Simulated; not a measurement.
## HfOs: levels with and without spin–orbit coupling

```yaml
crystal:
  lattice:
    - [3.23900, 0.00000, 0.00000]
    - [0.00000, 3.23900, 0.00000]
    - [0.00000, 0.00000, 3.23900]
  atoms:
    - { symbol: Hf, position: [0.00000, 0.00000, 0.00000] }
    - { symbol: Os, position: [0.50000, 0.50000, 0.50000] }
```

Atom numbers follow the list: Hf1, Os2.

Conventional cell: a = 3.239 Å, b = 3.239 Å, c = 3.239 Å, α = 90.00°, β = 90.00°, γ = 90.00°. Hf (atom 1) is surrounded by 8 Os at 2.81 Å. Os (atom 2) has 8 Hf at 2.81 Å as nearest neighbours.

The cell is COD entry 1523505, as deposited and not checked against the literature; nothing was relaxed.

Levels of theory: DFT, PBE, all-electron LAPW, scalar-relativistic; DFT, PBE, all-electron LAPW, Dirac equation with spin-orbit coupling.

Sampling and basis: a Γ-centred 10×10×10 k mesh, Fermi–Dirac smearing of 0.05 eV, basis error target 1 meV/atom, no spin polarisation.

Levels between -6 and 4 eV, each run counted from its own valence-band top where it has a gap, else its Fermi level. Scalar levels are listed once for both spins; with the coupling every spinor state is counted. Levels near the edges of the range can cross them.

Question: At Γ (0.000, 0.000, 0.000) the scalar-relativistic levels are -5.37 (×2), -1.64 (×3), 2.47 (×2). What are they with spin–orbit coupling?

Answer: -5.37 (×4), -1.83 (×4), -1.22 (×2), 2.56 (×4).

Question: At R (0.500, 0.500, 0.500) the scalar-relativistic levels are -3.26 (×3), -2.09 (×3), 0.59 (×2). What are they with spin–orbit coupling?

Answer: -3.43 (×2), -3.24 (×4), -2.63 (×2), -1.83 (×4), 0.66 (×4).

Question: At M (0.500, 0.500, 0.000) the scalar-relativistic levels are -5.94, -5.64, -3.41 (×2), 0.49, 0.65, 0.79 (×2), 3.24. What are they with spin–orbit coupling?

Answer: -5.93 (×2), -5.63 (×2), -3.53 (×2), -3.30 (×2), 0.50 (×2), 0.68 (×2), 0.71 (×2), 0.73 (×2), 3.34 (×2).

Cost: of two timed runs behind this (inputs of 2 atoms), the shorter took 36 s of wall time and the longer 3.2 min, on one thread of Intel Xeon 6975P-C (Granite Rapids), where recorded. Launch command of the longer: `dft run input.yaml --threads 1 --pin off --max-ram 2048MiB --backend cpu --events-out ev --progress --plain --runs-dir out`. Some hosts were shared, so the times are rough. The program was a development build.
